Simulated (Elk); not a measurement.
The system is Si.

```
CELL_PARAMETERS angstrom
0.00000 2.72185 2.72185
2.72185 0.00000 2.72185
2.72185 2.72185 0.00000
ATOMIC_POSITIONS crystal
Si 0.50000 0.50000 0.50000
Si 0.75000 0.75000 0.75000
```

Base run:

```yaml
Program: Elk 11.2.3 (patched build)
Functional: PBEsol
Potentials_or_basis: APW+lo
rgkmax: 8
k_mesh: 8 × 8 × 8
Occupations: fermi-dirac, width 0.05 eV
Spin: no spin polarisation
```

Its results: band gap on the k mesh 0.52 eV, indirect (least direct gap 2.52 eV).

Question: The run is repeated on the same cell with these changes: functional from PBEsol to TB-mBJ. What comes out?

Answer: Band gap on the k mesh 1.29 eV, indirect (least direct gap 3.22 eV).

Caveats: some core charge leaks from the spheres; this is a model potential without an energy functional, so only levels have meaning (some runs).

A k mesh can miss the band edges.

Wall-clock times with 2 atoms in the input: PBEsol band structure, 11 s; TB-mBJ band structure, 29 s. They ran on 2 threads of Arm Neoverse V1. The times give a sense of scale, and aren't a controlled comparison. The hosts were shared with other jobs, which can slow a run.
